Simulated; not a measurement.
Clean, relaxed (100) surface of VO2, space group P4_2/mnm (No. 136) (top face towards +c; atoms held fixed, by place in the list: 1, 2, 3, 4, 5, 6):

```
CELL_PARAMETERS angstrom
2.80227 0.00000 0.00000
0.00000 4.53615 0.00000
0.00000 0.00000 25.62839
ATOMIC_POSITIONS crystal
O 0.50000 0.20107 0.33166
V 0.00000 0.00000 0.36725
O 0.50000 0.79893 0.40284
O 0.00000 0.29893 0.42016
V 0.50000 0.50000 0.45575
O 0.00000 0.70107 0.49134
O 0.50000 0.20236 0.51040
V 0.00000 0.00033 0.54333
O 0.50000 0.77584 0.58098
O 0.00000 0.25901 0.60234
V 0.50000 0.51174 0.63022
O 0.00000 0.60922 0.67082
```

Method: DFT PBEsol, scalar-relativistic, plane waves, PAW. Cutoff 420 eV; k points 10×7×1 on the computed 12-atom cell (Γ-centred); Gaussian smearing, width 0.10 eV; collinear spin from starting moments 0 0.87 0 0 0.87 0 0 0.87 0 0 0.87 0 μB. The cell repeats along c with a dipole correction in the vacuum.

O (atom) is adsorbed on the top face, one adsorbate per 12.7 Å², and relaxed from 2 starting sites (fractions of a and b). The adsorption energy is E(slab + adsorbate) − E(slab) − E(free adsorbate, spin-polarised where open-shell). Heights count from the highest slab atom after relaxation. Δφ is the top face's. Δp counts per cell along +c. Bonded neighbours lie within 1.25 times the sum of covalent radii (1.35 for H) and, on that scale, within 12 % of the closest. With the adsorbate the cell is lengthened along c to keep the vacuum.

| start | ends at | E_ads (eV) | height (Å) | shortest contact | Δφ (eV) | Δp (e·Å) |
| --- | --- | --- | --- | --- | --- | --- |
| top (O) at (0.00, 0.61) | (0.00, 0.88), 1 bonded neighbour (O) | -1.54 | 0.76 | O–O 1.31 Å | +1.06 | -0.075 |
| hollow (O-O) at (0.50, 0.11) | (0.50, 0.19), 1 bonded neighbour (V), largest slab move 0.6 Å | -4.75 | 0.59 | O–V 1.57 Å | +1.70 | -0.118 |

Among the sites tried, the lowest end comes from the hollow (O-O) at (0.50, 0.11) start; other sites may lie lower.

Each end is the local minimum or symmetric point that its start leads to.

The ends differ in their magnetic moment (3.9, -2.0 μB a cell), so part of the order can come from the spin state that each run reached.

Moments started parallel, and an antiferromagnetic order may lie lower.

Wall times, where recorded: PBEsol cell relaxation (6 atoms), 1.9 min on 2 threads; PBEsol single point, 2.3 min on 4 threads; PBEsol relaxation (3 runs, 12 to 13 atoms), 4.7 to 13 min each on 2 threads. They ran on various AMD EPYC and Intel Xeon processors (where recorded). Launch command of the longest: `dft run input.yaml --threads 2 --pin off --max-ram 5120MiB --backend cpu --events-out ev --progress --plain --runs-dir out`. This isn't a like-for-like benchmark. Some hosts were shared with other jobs. The program was a development build.
